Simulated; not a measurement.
LaAs2Ru2:

```
La Ru As
1.0
    -2.09034    2.09034    5.46388
     2.09034   -2.09034    5.46388
     2.09034    2.09034   -5.46388
La Ru As
1 2 2
Direct
  0.00000 0.00000 0.00000
  0.25000 0.75000 0.50000
  0.75000 0.25000 0.50000
  0.63769 0.63769 0.00000
  0.36231 0.36231 0.00000
```

The cell is a database's computed one.

| Property | Result |
| --- | --- |
| Program | unnamed code |
| Task | single point |
| Functional | PBEsol |
| Potentials or basis | built-in PAW |
| Cutoff | 420 eV (not typed: the program's choice for these potentials) |
| k mesh | 9 × 9 × 9 |
| Occupations | fermi-dirac, width 0.05 eV |
| Spin | no spin polarisation |

On this cell: pressure -3.6 GPa; largest force 0.086 eV/Å; band gap on the k mesh none (metal or under the smearing width).

The same run follows on a disturbed copy (atoms moved at random, drawn with an rms of 0.05 Å):

```
La Ru As
1.0
    -2.09034    2.09034    5.46388
     2.09034   -2.09034    5.46388
     2.09034    2.09034   -5.46388
La Ru As
1 2 2
Direct
  0.99993 0.98563 0.99786
  0.24821 0.76143 0.50591
  0.75609 0.26271 0.52007
  0.65219 0.64566 0.01384
  0.35754 0.34706 0.98544
```

**Question.** What changes?

**Answer.** The energy (extrapolated to zero smearing) moves by +26.4 meV/atom; pressure -1.3 GPa; largest force 1.390 eV/Å; band gap on the k mesh none (metal or under the smearing width).

Forces in eV/Å, atoms in the order of the input:
```
La   0.069 -0.038  0.284
Ru  -0.909  0.817 -0.298
Ru  -0.561 -0.593  0.066
As   0.344 -0.593 -0.859
As   1.056  0.407  0.808
```

Stress tensor (GPa, compression positive):
```
-0.89  0.04  1.29
 0.04 -2.20  1.77
 1.29  1.77 -0.85
```

Caveats: the PAW data sets come from PBE, with cores solved anew for the run's functional, which leaves a small shift of forces and pressure.

Cost: of two timed runs behind this (PBEsol single point; inputs of 5 atoms), the shorter took 12 s of wall time and the longer 87 s, on one thread of Intel Xeon at 2.3 GHz. Launch command: `dft run input.yaml --threads 1 --pin off --max-ram 3584MiB --backend cpu --events-out ev --progress --plain --runs-dir out`. The hosts were shared with other jobs. The program was a development build.
